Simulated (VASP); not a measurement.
Write the native input for VASP 6.6.1 that does the following.

```
Task                   : relaxation of cell and atoms
Functional             : PBEsol
Potentials or basis    : VASP PAW PBE potentials, release 64 (Ca_sv, Mg, Bi_d)
Cutoff                 : 600 eV
k mesh                 : 9 × 9 × 4
Occupations            : gaussian, width 0.03 eV
Spin                   : no spin polarisation
Further INCAR settings : ALGO = Normal; EDIFF = 1e-07; IBRION = 2; EDIFFG = -0.005; NSW = 90; ISIF = 3
```

The structure of CaMg2Bi2 lies in POSCAR:

```
CaMg2Bi2                                
1.0
    4.7339501317      0.0000000000      0.0000000000
   -2.3669750659      4.0997210743     -0.0000000000
   -0.0000000000     -0.0000000000      7.5938676004
  Ca              Mg              Bi            
     1     2     2
Direct
     0.0000000000000000    1.0000000000000000    0.0000000000000000
     0.3333333332999970    0.6666666667000030    0.6289519263617178
     0.6666666667000030    0.3333333332999970    0.3710480736382823
     0.3333333332999970    0.6666666667000030    0.2374591480586789
     0.6666666667000030    0.3333333332999970    0.7625408519413210
```

The input as run:

INCAR

```
SYSTEM = CaMg2Bi2
  ALGO = Normal
  EDIFF = 1E-7
  EDIFFG = -0.005
  ENCUT = 600
  GGA = PS
  IBRION = 2
  ISIF = 3
  ISMEAR = 0
  LASPH = .TRUE.
  LCHARG = .FALSE.
  LREAL = .FALSE.
  LWAVE = .FALSE.
  NELM = 80
  NSW = 90
  PREC = Accurate
  SIGMA = 0.03
```

KPOINTS

```
k-points
0
G
  9 9 4
  0 0 0
```

Potentials or basis: VASP PAW PBE potentials, release 64 (Ca_sv, Mg, Bi_d).

Launch:

```bash
$ cat potpaw_PBE.64/Ca_sv/POTCAR potpaw_PBE.64/Mg/POTCAR potpaw_PBE.64/Bi_d/POTCAR > POTCAR
$ mpirun -np 1 vasp_std > vasp.out
```

Results of the run:

```json
{
 "Energy gained by relaxing": "0.0 meV/atom",
 "Ionic steps": "2",
 "Pressure after relaxing": "0.0 GPa",
 "Band gap on the k mesh": "0.51 eV, direct"
}
```

Caveat: the PAW data sets were made with another functional, which shifts forces and pressure a little; spin-orbit coupling is left out, which as a rule narrows the gap of such compounds by several tenths of an eV; an odd mesh through Γ misses points on the zone boundary, where band edges often lie.

Wall time 2.2 min on 1 thread of Intel(R) Xeon(R) 6975P-C (Granite Rapids) (shared host), peak memory 0.47 GiB.
